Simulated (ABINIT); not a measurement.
# Hg (I4/mmm) in ABINIT: equation of state

How stiff is Hg in PBE, and what volume does it want? The cell is scaled to several volumes.

All numbers are computed with ABINIT 10.8.3 (patched build); they aren't measurements. Logs are shortened: lines on timing, memory, paths and dates and some standing lists are left out, and cuts for length are marked. The log counts tension as positive stress, the text compression.

## Step 1: Starting point

The structure is tetragonal, space group I4/mmm (No. 139). Conventional cell: a = 3.753 Å, b = 3.753 Å, c = 3.834 Å, α = 90.00°, β = 90.00°, γ = 90.00°. Around Hg (site symmetry 4/mmm) lie 12 Hg at 3.27 to 3.75 Å.

## Step 2: Equation of state, PBE

run.abi reads:

```
ndtset 7
getwfk -1
scalecart1 3*0.9795861087
scalecart2 3*0.9864848297
scalecart3 3*0.9932883884
scalecart4 3*1.0000000000
scalecart5 3*1.0066227096
scalecart6 3*1.0131594038
scalecart7 3*1.0196128224

pp_dirpath "./"
pseudos "Hg.GGA_PBE-JTH.xml"

acell 3.2739232572 3.2739232572 3.2739232572 Angstrom
rprim
    -0.5732377603     0.5732377603     0.5854886338
     0.5732377603    -0.5732377603     0.5854886338
     0.5732377603     0.5732377603    -0.5854886338
ntypat 1
znucl 80
natom 1
typat 1
xred
     0.5000000000     0.5000000000     0.0000000000

ecut 517.016339 eV
pawecutdg 38.0

kptopt 1
ngkpt 10 10 10
nshiftk 1
shiftk 0.0 0.0 0.0

ixc 11

nband 10
occopt 3
tsmear 0.00183747

nstep 100
tolvrs 1.0e-9

iomode 3
prtwf 1
prtden 0
prteig 0
prtebands 0
enunit 2
```

Potentials or basis: JTH PAW PBE v2.0.

On the command line:

```console
abinit run.abi > log 2>&1
```

run.abo:

```text
.Version 10.8.3 of ABINIT
 DATASET    1 : space group I4/m m m (#139); Bravais tI (body-center tetrag.)
================================================================================
 Values of the parameters that define the memory need for DATASET  1.
     intxc =       0    ionmov =       0      iscf =      17    lmnmax =      18
     lnmax =       6     mgfft =      24  mpssoang =       3    mqgrid =    3001
     natom =       1  nloc_mem =       2    nspden =       1   nspinor =       1
    nsppol =       1      nsym =      16    n1xccc =       1    ntypat =       1
    occopt =       3   xclevel =       2
       mpw =         695          nfft =       13824          nkpt =         102
 PAW method is used; the additional fine FFT grid is defined by:
   mgfftf=        36    nfftf =     46656
================================================================================
================================================================================
[... 71 lines left out ...]
 DATASET    7 : space group I4/m m m (#139); Bravais tI (body-center tetrag.)
================================================================================
 Values of the parameters that define the memory need for DATASET  7.
     intxc =       0    ionmov =       0      iscf =      17    lmnmax =      18
     lnmax =       6     mgfft =      27  mpssoang =       3    mqgrid =    3001
     natom =       1  nloc_mem =       2    nspden =       1   nspinor =       1
    nsppol =       1      nsym =      16    n1xccc =       1    ntypat =       1
    occopt =       3   xclevel =       2
       mpw =         776          nfft =       19683          nkpt =         102
 PAW method is used; the additional fine FFT grid is defined by:
   mgfftf=        36    nfftf =     46656
================================================================================
================================================================================

--------------------------------------------------------------------------------
------------- Echo of variables that govern the present computation ------------
--------------------------------------------------------------------------------
 -outvars: echo values of preprocessed input variables --------
            acell      6.1868183133E+00  6.1868183133E+00  6.1868183133E+00 Bohr
              amu      2.00590000E+02
             ecut      1.90000000E+01 Hartree
           enunit           2
           getwfk          -1
                       outvar_i_n : Printing only first  50 k-points.
              ixc          11
           jdtset        1    2    3    4    5    6    7
                       outvar_i_n : Printing only first  50 k-points.
         kptrlatt       10    0    0      0   10    0      0    0   10
          kptrlen1     6.06052128E+01
          kptrlen2     6.10320241E+01
          kptrlen3     6.14529479E+01
          kptrlen4     6.18681831E+01
          kptrlen5     6.22779181E+01
          kptrlen6     6.26823315E+01
          kptrlen7     6.30815928E+01
            natom           1
[... 58 lines left out ...]
            xcart4    -4.9812629820E-17 -4.9812629820E-17  3.6223118019E+00
            xcart5    -1.4634770799E-17  3.3104216265E-17  3.6463013210E+00
            xcart6     2.9194748503E-17  2.9194748503E-17  3.6699792655E+00
            xcart7     4.9354463079E-17  4.9354463079E-17  3.6933555599E+00
             xred      5.0000000000E-01  5.0000000000E-01 -1.1343660114E-17
            znucl       80.00000

================================================================================

 chkinp: Checking input parameters for consistency, jdtset=   1.

 chkinp: Checking input parameters for consistency, jdtset=   2.
[... 40 lines left out ...]
 getcut: wavevector=  0.0000  0.0000  0.0000  ngfft=  36  36  36
         ecut(hartree)=     38.000   => boxcut(ratio)=   2.14103

--- Pseudopotential description ------------------------------------------------
- pspini: atom type   1  psp file is ./Hg.GGA_PBE-JTH.xml
 Pseudopotential format is: paw10
 basis_size (lnmax)=  6 (lmn_size= 18), orbitals=   0   0   1   1   2   2
 Spheres core radius: rc_sph= 2.40020299
 Shapefunction is SIN type: shapef(r)=[sin(pi*r/rshp)/(pi*r/rshp)]**2
 Radius for shape functions =  2.25617906
 Compensation charge density is not taken into account in XC energy/potential

   5.13271360E+02                                ecore*ucvol(ha*bohr**3)
--------------------------------------------------------------------------------

[... 1260 lines left out ...]
-Cartesian components of stress tensor (GPa)         [Pressure=  4.3466E-01 GPa]
- sigma(1 1)= -4.29615159E-01  sigma(3 2)=  0.00000000E+00
- sigma(2 2)= -4.29615159E-01  sigma(3 1)=  0.00000000E+00
- sigma(3 3)= -4.44746885E-01  sigma(2 1)=  0.00000000E+00

== END DATASET(S) ==============================================================
================================================================================

 -outvars: echo values of variables after computation  --------
            acell      6.1868183133E+00  6.1868183133E+00  6.1868183133E+00 Bohr
           etotal1    -4.2219254153E+01
           etotal2    -4.2219573504E+01
           etotal3    -4.2219830033E+01
           etotal4    -4.2220037362E+01
           etotal5    -4.2220200489E+01
           etotal6    -4.2220320568E+01
           etotal7    -4.2220400086E+01
            fcart1    -0.0000000000E+00 -0.0000000000E+00 -0.0000000000E+00
            fcart2    -0.0000000000E+00 -0.0000000000E+00 -0.0000000000E+00
            fcart3    -0.0000000000E+00 -0.0000000000E+00 -0.0000000000E+00
            fcart4    -0.0000000000E+00 -0.0000000000E+00 -0.0000000000E+00
            fcart5    -0.0000000000E+00 -0.0000000000E+00 -0.0000000000E+00
            fcart6    -0.0000000000E+00 -0.0000000000E+00 -0.0000000000E+00
            fcart7    -0.0000000000E+00 -0.0000000000E+00 -0.0000000000E+00
            rprim1    -5.6153574697E-01  5.6153574697E-01  5.7353653247E-01
                       5.6153574697E-01 -5.6153574697E-01  5.7353653247E-01
                       5.6153574697E-01  5.6153574697E-01 -5.7353653247E-01
[... 24 lines left out ...]
           strten4    -4.6210191848E-05 -4.6210191848E-05 -5.2793028519E-05
                       0.0000000000E+00  0.0000000000E+00  0.0000000000E+00
           strten5    -3.5617829101E-05 -3.5617829101E-05 -3.8460792660E-05
                       0.0000000000E+00  0.0000000000E+00  0.0000000000E+00
           strten6    -2.4538358093E-05 -2.4538358093E-05 -2.5760369395E-05
                       0.0000000000E+00  0.0000000000E+00  0.0000000000E+00
           strten7    -1.4602322467E-05 -1.4602322467E-05 -1.5116639355E-05
                       0.0000000000E+00  0.0000000000E+00  0.0000000000E+00
           xangst1    -2.0854467684E-17 -2.0854467684E-17  1.8777145925E+00
           xangst2     1.6533604724E-17  4.5991909337E-17  1.8909383704E+00
           xangst3    -1.8473859963E-17 -1.8473859963E-17  1.9039797369E+00
           xangst4    -2.6359708498E-17 -2.6359708498E-17  1.9168448550E+00
           xangst5    -7.7443871885E-18  1.7517996820E-17  1.9295395618E+00
           xangst6     1.5449195576E-17  1.5449195576E-17  1.9420693905E+00
           xangst7     2.6117257100E-17  2.6117257100E-17  1.9544395927E+00
             xred      5.0000000000E-01  5.0000000000E-01 -1.1343660114E-17
 Calculation completed.
```

Run time: 2.3 min. Hardware: 1 thread of Arm Neoverse V2, shared host; peak memory 0.15 GiB.

Results:

| Quantity | Value |
| --- | --- |
| Equilibrium volume | 29.74 Å³/atom (rough: see the caveat) |
| Bulk modulus at fixed shape and positions | 12.4 GPa (rough) |

Energy against volume, from the lowest point:
```tsv
volume (Å³/atom)	energy (meV/atom)
25.385	31.18
25.925	22.49
26.465	15.51
27.006	9.87
27.546	5.43
28.086	2.16
28.626	0.00
```

Caveat: pressures at fixed basis lie under the slope of the energies; the minimum lies near or beyond the end of the volumes run; the cell was scaled at fixed shape and fractional positions, which overstates the stiffness of a crystal with free parameters, most of all of layers and chains.
